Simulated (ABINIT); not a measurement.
Runs of ABINIT 10.8.3 (patched build) on TaN. The structure is cubic, space group Fm-3m (No. 225). The conventional cell has a = 4.423 Å, b = 4.423 Å, c = 4.423 Å, α = 90.00°, β = 90.00°, γ = 90.00°. Ta (site symmetry m-3m) has 6 N at 2.21 Å as nearest neighbours. Around N (site symmetry m-3m) lie 6 Ta at 2.21 Å. The cell comes from a database or a generator and needn't be the stable form of this composition.

| task | level | spin | k mesh | dispersion computed by | mesh quality | gap on the mesh (eV) | V0 of scaled cells (Å³/atom) | B0 (GPa) |
| --- | --- | --- | --- | --- | --- | --- | --- | --- |
| equation of state | PBE | off | 10 × 10 × 10 | - | not flagged | - | (c) | 331 |
| band structure | BP86 | off | 10 × 10 × 10 | - | not flagged | none | - | - |
| equation of state | PBEsol | off | 10 × 10 × 10 | - | not flagged | - | (b) | 358 |
| equation of state | PBE+D3(BJ) | off | 10 × 10 × 10 | - | not flagged | - | 10.54 | 349 |
| equation of state | BLYP | off | 10 × 10 × 10 | - | not flagged | - | 11.16 | (a) |
| single point | PBEsol | off | 4 × 4 × 4 | - | coarse | none | - | - |
| band structure | rPW86PBE | SOC, no magnetisation | 10 × 10 × 10 | - | not flagged | none | - | - |
| equation of state | PBE+D3 | off | 10 × 10 × 10 | - | not flagged | - | 10.54 | 350 |
| band structure | SOGGA | off | 10 × 10 × 10 | - | not flagged | none | - | - |
| band structure | rPW86PBE | off | 10 × 10 × 10 | - | not flagged | none | - | - |
| single point | PBE | off | 8 × 8 × 8 | - | not flagged | none | - | - |

Alike in all rows: potentials or basis JTH PAW PBE v2.0; cell as given; cutoff (eV) 680; smearing fermi-dirac 0.05 eV.

Task: Fill in the values left out.

Result: (a) 298; (b) 10.48; (c) 10.77.

Caveats: some runs use coarse meshes; the PAW data sets were made with another functional, which shifts forces and pressure a little (some runs); pressures at fixed basis lie under the slope of the energies (some runs); spin-orbit coupling is left out, which moves the levels of the heavy elements (some runs).

A k mesh can miss the band edges, and rows without SOC leave out spin-orbit coupling on Ta.

A gap of «none» marks a metal or a gap under the smearing width.

Cost: 11 timed runs behind this (inputs of 2 atoms) took 14 s to 6.2 min of wall time each (median 2.1 min), on one thread of Arm Neoverse V1 or Arm Neoverse V2. Of these: PBEsol single point, 14 s; BP86 band structure, 65 s; rPW86PBE band structure, 77 s; PBEsol equation of state, 2.2 min; PBE equation of state, 2.5 min; rPW86PBE band structure with spin-orbit coupling, 6.2 min. Launch command: `abinit run.abi > log 2>&1`. The times give a sense of scale, and aren't a controlled comparison. The hosts were shared with other jobs.
